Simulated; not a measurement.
CuO (Tenorite):

```
Cu O
1.0
     2.34465   -1.71340    0.00000
     2.34465    1.71340    0.00000
    -0.86055    0.00000    5.05944
Cu O
2 2
Direct
  0.49680 0.00320 0.50000
  0.00320 0.49680 0.00000
  0.40560 0.57140 0.75370
  0.57140 0.40560 0.25370
```

Base run:

* Program: an electronic-structure code
* Functional: PBEsol
* Potentials or basis: all-electron LAPW, scalar-relativistic
* Cutoff: 426 eV
* Density cutoff: 1705 eV
* Basis error allowed: 0.002 eV/atom
* k mesh: 10 × 10 × 5
* Occupations: fermi-dirac, width 0.05 eV
* Spin: no spin polarisation
* Hubbard terms: Cu d U = 2 eV

Its results: band gap on the k mesh none (metal or under the smearing width); pressure -1.9 GPa; largest force 0.757 eV/Å.

Task: After a change of settings the same cell gave: band gap on the k mesh none (metal or under the smearing width); pressure -0.8 GPa; largest force 0.779 eV/Å. Which change was it?
A. hubbard terms from Cu d U = 2 eV to Cu d U = 8 eV
B. hubbard terms from Cu d U = 2 eV to Cu d U = 4 eV
C. basis error allowed from 0.002 eV/atom to 0.001 eV/atom; hubbard terms from Cu d U = 2 eV to none

Result: B.

Caveats: U is the effective U less J, on atomic orbitals that reach past the spheres; the run has no spin polarisation; U without spin polarisation on a metal has little footing.

Not every run made on this cell is shown here.

Cost: 10 timed runs behind this (inputs of 4 atoms) needed 74 s to 2.4 min of wall time each (median 89 s), on 2 threads of various AMD EPYC, Arm Neoverse and Intel Xeon processors. For example: PBEsol single point, 1.7 min; PBEsol band structure (4 runs), 98 s to 2.4 min each. Each time covers all that its run computed. The hosts were shared, and the program was a development build.
